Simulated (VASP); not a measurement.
TbCu under changes of volume

One of the cells (21.043 Å³/atom); the others are scaled copies at fixed shape and fractional positions:

```
Tb Cu
1.0
     3.47839    0.00000    0.00000
     0.00000    3.47839    0.00000
     0.00000    0.00000    3.47839
Tb Cu
1 1
Direct
  0.50000 0.50000 0.50000
  0.00000 0.00000 0.00000
```

The cell comes from a database or a generator and needn't be the stable form of this composition.

| Item | Value |
| --- | --- |
| Program | VASP 6.6.1 |
| Functional | PBE |
| Potentials or basis | VASP PAW PBE potentials, release 64 (Tb, Cu) |
| Cutoff | 520 eV |
| k mesh | 8 × 8 × 8 |
| Occupations | fermi-dirac, width 0.05 eV |
| Spin | collinear spin, ferromagnetic start |
| Starting moments | [6.0, 0.6] μB |

```csv
volume (Å³/atom),energy over the lowest point (meV/atom),pressure (GPa),moment (μB per cell)
19.392,41.41,7.2,5.93
19.805,25.15,5.4,5.92
20.218,?,?,?
21.043,1.08,1.1,5.89
21.455,0.00,-0.1,5.89
21.868,1.81,-1.2,5.88
```

Question: What does the run at 20.218 Å³/atom give?

Answer: Energy over the lowest point 13.29 meV/atom; pressure 3.9 GPa; moment 5.91 μB per cell.

Worked out: A Birch-Murnaghan fit of order 3 (a polynomial in V^(-2/3)) to the other rows has its minimum at 21.40 Å³/atom with B0 = V·E''(V) = 59 GPa and B' = 4.3. It gives 13.29 meV/atom at 20.218 Å³/atom, against the run's 13.29, and -dE/dV = 3.8 GPa, against 3.9. A straight line through the other rows of the moment, of slope -0.0201 μB per Å³/atom, gives 5.91 μB, against the run's 5.91.

Energies are extrapolated to zero smearing.

Caveats: the magnetic or orbital state may not be the lowest; without U or exact exchange the f levels are misplaced, which can close gaps and shift moments and volumes.

Cost: 6 timed runs behind this (PBE equation of state; inputs of 2 atoms) took 1.7 to 3.9 min of wall time each (median 2.8 min), on one MPI rank of Intel Xeon Platinum 8559C (Emerald Rapids). Launch command: `mpirun -np 1 vasp_std > vasp.out`. The hosts were shared with other jobs.
